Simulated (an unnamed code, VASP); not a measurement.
Cu: VASP beside the unnamed code

```
CELL_PARAMETERS angstrom
0.00000 1.78872 1.78872
1.78872 0.00000 1.78872
1.78872 1.78872 0.00000
ATOMIC_POSITIONS crystal
Cu 0.00000 0.00000 0.00000
```

Alike in both runs: task relaxation of cell and atoms; functional PBE; k mesh 20 × 20 × 20; occupations gaussian, width 0.1 eV; no spin polarisation.

|  | VASP | unnamed code |
| --- | --- | --- |
| version | VASP 6.6.1 | unnamed code |
| potentials or method | VASP PAW PBE potentials, release 64 (Cu) | scalar-relativistic, plane waves, PAW |
| plane-wave cutoff (eV) | 600 | 420 |
| valence electrons in the cell | 11 | 19 |

|  | VASP | unnamed code | unnamed code less VASP |
| --- | --- | --- | --- |
| gap on the k mesh at the Fermi level, each at its own relaxed structure (eV) | none | none | - |
| relaxed volume (Å³/atom) | 12.03 | 11.96 | -0.075 |
| relaxed cell length with the largest relative difference (Å) | 2.572 | 2.567 | -0.0053 |
| energy change over the relaxation (meV/atom) | -12 | -10 | +1.9 |

A gap of «none» marks a metal or a gap that the smearing closes. The two sets of potentials don't hold the same shells in valence.

Run times:

- unnamed code: 17 s of wall time on 1 thread of an Arm Neoverse V2, started by `dft run input.yaml --threads 1 --pin off --max-ram 2560MiB --backend cpu --events-out ev --progress --plain --runs-dir out`.

Each time is that of a single run on a host shared with other jobs, which can slow it. The unnamed code's time covers its whole relaxation, of 7 steps. The unnamed code was a development build. These times show the scale of the cost.
